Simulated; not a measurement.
A run of the program is set up as follows.

input.yaml

```yaml
crystal:
  lattice:
    - [0.0, 2.625, 2.625]
    - [2.625, 0.0, 2.625]
    - [2.625, 2.625, 0.0]
  atoms:
    - { symbol: Zr, position: [0.0, 0.0, 0.0] }
    - { symbol: S, position: [0.5, 0.5, 0.5] }
hamiltonian:
  xc: revpbe
  pseudopotentials: { kind: paw }
kpoints:
  mp_grid: { grid: [9, 9, 9] }
scf:
  occupations: { method: fermi_dirac, width: 0.05 }
output:
  forces: true
  stress: true
  eigenvalues: true
  write_density: true
  write_potential: true
  elf: true
  volumetric_format: npy
relax:
  f_tol: 0.01
  max_steps: 40
  cell: { stress_tol: 0.05 }
```

Potentials or basis: built-in PAW.

Launch:

```sh
$ dft run input.yaml --threads 2 --pin off --max-ram 5632MiB --backend cpu --events-out ev --progress --plain --runs-dir out
```

Estimate the relaxed cell.

a = 3.714 Å, b = 3.714 Å, c = 3.714 Å, α = 60.00°, β = 60.00°, γ = 60.00°.

Predict the band gap on the k mesh.

none (metal or under the smearing width).

What does it give for the space group after relaxing (to 0.05 Å)?

Fm-3m (No. 225).

What does it give for the relaxed volume?

18.11 Å³/atom.

Final structure:
```yaml
crystal:
  lattice:
    - [0.00000, 2.62602, 2.62602]
    - [2.62602, 0.00000, 2.62602]
    - [2.62602, 2.62602, 0.00000]
  atoms:
    - { symbol: Zr, position: [0.00000, 0.00000, 0.00000] }
    - { symbol: S, position: [0.50000, 0.50000, 0.50000] }
```

Caveat: the PAW data sets come from PBE, with cores solved anew for the run's functional, which leaves a small shift of forces and pressure.

Run time: the revPBE cell relaxation behind this (2 atoms in its input) took 3.9 s (wall time) on 2 threads of Arm Neoverse V1, with a peak memory of 0.31 GiB. The host was shared, so the time is rough. The program was a development build.
